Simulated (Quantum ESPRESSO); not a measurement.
Crystal: LuN.

```
Lu N
1.0
     0.00000    2.38300    2.38300
     2.38300    0.00000    2.38300
     2.38300    2.38300    0.00000
Lu N
1 1
Direct
  0.00000 0.00000 0.00000
  0.50000 0.50000 0.50000
```

```yaml
Program: Quantum ESPRESSO 7.5
Task: single point
Functional: PBE
Potentials_or_basis: SSSP 1.3 efficiency PBE
Cutoff: 816 eV
Density_cutoff: 6531 eV
k_mesh: 10 × 10 × 10
Occupations: fermi-dirac, width 0.05 eV
Spin: no spin polarisation
```

On this cell: pressure -0.4 GPa; largest force zero by symmetry; band gap on the k mesh none (metal or under the smearing width).

The same run follows on a disturbed copy (atoms moved at random, drawn with an rms of 0.05 Å):

```
Lu N
1.0
     0.00000    2.38300    2.38300
     2.38300    0.00000    2.38300
     2.38300    2.38300    0.00000
Lu N
1 1
Direct
  0.98868 0.99283 0.00658
  0.50638 0.50936 0.48642
```

Problem. What does the disturbed cell give?

Solution. The energy (extrapolated to zero smearing) moves by +4.0 meV/atom; pressure 0.0 GPa; largest force 0.216 eV/Å; band gap on the k mesh none (metal or under the smearing width).

Forces on the atoms (eV/Å):
```
Lu  -0.019 -0.013  0.215
N    0.019  0.013 -0.215
```

Stress tensor (GPa, compression positive):
```
-0.56  0.00  0.02
 0.00 -0.57  0.01
 0.02  0.01  1.05
```

Time and hardware: of two timed runs behind this (PBE single point; inputs of 2 atoms), the shorter needed 54 s of wall time and the longer 4.3 min, on one thread of Arm Neoverse V1. Launch command of the longer: `OMP_NUM_THREADS=1 pw.x -in pw.in > pw.out`. The hosts were shared, so the times are rough.
